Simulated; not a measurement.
MoH2O4, one structure, two calculations

Cell: a computed structure from the Materials Project (it need not be an observed phase), taken as it stands.

Space group P-1 (No. 2); a = 3.6911, b = 6.4619, c = 7.4340 Å, α = 64.57°, β = 80.15°, γ = 76.46°.

| site | Wyckoff | site symmetry | x | y | z |
| --- | --- | --- | --- | --- | --- |
| H1 | 2i | 1 | 0.4831 | 0.7292 | 0.8175 |
| H3 | 2i | 1 | 0.2319 | 0.1779 | 0.3662 |
| Mo | 2i | 1 | 0.2546 | 0.6623 | 0.2928 |
| O7 | 2i | 1 | 0.3163 | 0.7568 | 0.0405 |
| O9 | 2i | 1 | 0.2350 | 0.4304 | 0.6298 |
| O11 | 2i | 1 | 0.1294 | 0.9110 | 0.3304 |
| O13 | 2i | 1 | 0.3955 | 0.2925 | 0.3030 |

One atom of each set is listed.

First run. All values are calculated (DFT, PBE, plane waves and PAW, scalar-relativistic, 420 eV cutoff, Γ-centred 6×4×3 k-points, Fermi–Dirac smearing 0.02 eV), not measured.

| site | V_zz (10²¹ V/m²) | η |
| --- | --- | --- |
| H1 | 3.50 | 0.14 |
| H3 | 3.91 | 0.11 |
| Mo | -6.91 | 0.66 |
| O7 | 4.84 | 0.45 |
| O9 | 6.41 | 0.92 |
| O11 | 4.72 | 0.05 |
| O13 | -14.62 | 0.62 |

Second run. The same atoms and settings, except that spin–orbit coupling is included (fully relativistic PAW files).

Problem. Given the first result, estimate the second.

Solution. 

```csv
site,V_zz,η,change of V_zz
H1,3.50,0.14,0.00
H3,3.91,0.11,0.00
Mo,-6.91,0.65,0.00
O7,4.83,0.45,-0.01
O9,6.41,0.93,0.00
O11,4.72,0.05,0.00
O13,-14.62,0.62,0.00
```

No V_zz moves by more than 0.01.

At this cell the PBE pressure is 5 GPa, so with PBE the cell would grow if it were relaxed. The entry's cell may itself be off. The largest force is 0.8 eV/Å, so the atoms aren't at the calculated equilibrium and relaxing them would move these values. The lattice is static: at room temperature water may turn and average the couplings of its hydrogen.

Of two timed runs behind this (inputs of 14 atoms), the shorter took 27 s of wall time and the longer 4.4 min, on one thread of Arm Neoverse V1. Launch command: `dft run input.yaml --threads 1 --pin off --max-ram 2560MiB --backend cpu --events-out ev --progress --plain --runs-dir out`. The hosts were shared, so the times are rough. The program was a development build.
